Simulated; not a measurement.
PbF4 (started from an entry of an open crystallographic database), relaxed with r2SCAN+rVV10. The symmetry is I4/mmm (No. 139, tetragonal); conventional cell a = 4.276 Å, c = 7.719 Å, 14.11 Å³ an atom. Pb is surrounded by 6 F at 1.97–2.14 Å; F is surrounded by 1 Pb at 1.97 Å; F is surrounded by 2 Pb at 2.14 Å.

The axes x, y and z are those of this cell:
```
Pb F
1.0
    -2.13804    2.13804    3.85963
     2.13804   -2.13804    3.85963
     2.13804    2.13804   -3.85963
Pb F
1 4
Direct
  0.00000 0.00000 0.00000
  0.25547 0.25547 0.00000
  0.74453 0.74453 0.00000
  0.50000 0.00000 0.50000
  0.00000 0.50000 0.50000
```

Unstrained: PBE gives an indirect gap of 2.154 eV, from X to Γ; the least direct gap is 2.321 eV at Γ. r2SCAN gives an indirect gap of 2.701 eV, from X to Γ; the least direct gap is 2.870 eV at Γ. HSE06 gives an indirect gap of 3.837 eV, from X to Γ; the least direct gap is 4.267 eV at Γ. Meshes: PBE 8×8×8, r2SCAN 8×8×8, HSE06 6×6×6. Strains are changes of length per length, and xy shears are angles. After each strain the atoms were relaxed again with r2SCAN+rVV10 within the symmetry that the strain leaves, so tilts or polar shifts that break it weren't tested; points keep the names that they have in the unstrained zone. No spin polarisation and no zero-point or thermal motion.

(1) Apply isotropic +1.69 % on every length. How far does the gap move, against the unstrained cell?

(2) Estimate what xy shear, engineering strain (angle) +5.19 % does to the gap.

(3) For epitaxial +5.45 % in the xy plane, how far does the free direction move, and what happens to the gap?

(4) Order the strained cells by their HSE06 gap, smallest first.
A. epitaxial +5.45 % in the xy plane
B. isotropic +1.69 % on every length
C. xy shear, engineering strain (angle) +5.19 %

## Answers

(1) PBE: the gap goes from 2.154 to 2.197 eV (+0.043 eV); the edges go from X → Γ to (0.302, -0.302, 0.323) → Γ. r2SCAN: the gap goes from 2.701 to 2.742 eV (+0.041 eV). HSE06: the gap goes from 3.837 to 3.828 eV (-0.009 eV).

(2) PBE: the gap goes from 2.154 to 2.090 eV (-0.064 eV); the X points, equivalent before, split by 103 meV, and the valence top lies at those like (-1/2, -1/2, 0). r2SCAN: the gap goes from 2.701 to 2.633 eV (-0.068 eV); the X points, equivalent before, split by 106 meV, and the valence top lies at those like (1/2, 1/2, 0). HSE06: the gap goes from 3.837 to 3.808 eV (-0.029 eV); the X points, equivalent before, split by 45 meV, and the valence top lies at those like (1/2, 1/2, 0).

(3) The normal strain at zero normal stress is -1.59 %, 0.29 of the in-plane strain with the sign turned. PBE: the gap goes from 2.154 to 1.819 eV (-0.335 eV). r2SCAN: the gap goes from 2.701 to 2.360 eV (-0.341 eV). HSE06: the gap goes from 3.837 to 3.603 eV (-0.234 eV).

(4) A (3.60 eV), C (3.81 eV), B (3.83 eV).

Spin-orbit coupling is left out; in compounds of Pb, Bi, Tl or Hg it can lower a gap by up to about 1 eV, split its edges or invert the bands.

Where an edge lies off the special points, it is a point of the mesh or the k point where a search put PBE's edge or least direct gap, reused for the other functionals, whose own edges may lie a little apart.

Coordinates of k points refer to the reciprocal vectors of the primitive cell of the runs.

Wall-clock times with 5 atoms in the input: PBE single point (4 runs), 2.7 to 3.7 s each; r2SCAN single point (4 runs), 5.6 to 8.3 s each; HSE06 single point (4 runs), 1.8 to 2.1 min each. They ran on 4 threads of Arm Neoverse V1. Launch command: `dft run input.yaml --threads 4 --pin off --max-ram 4608MiB --backend cpu --events-out ev --progress --plain --runs-dir out`. Each time covers all that its run computed. The hosts were shared, and the program was a development build.
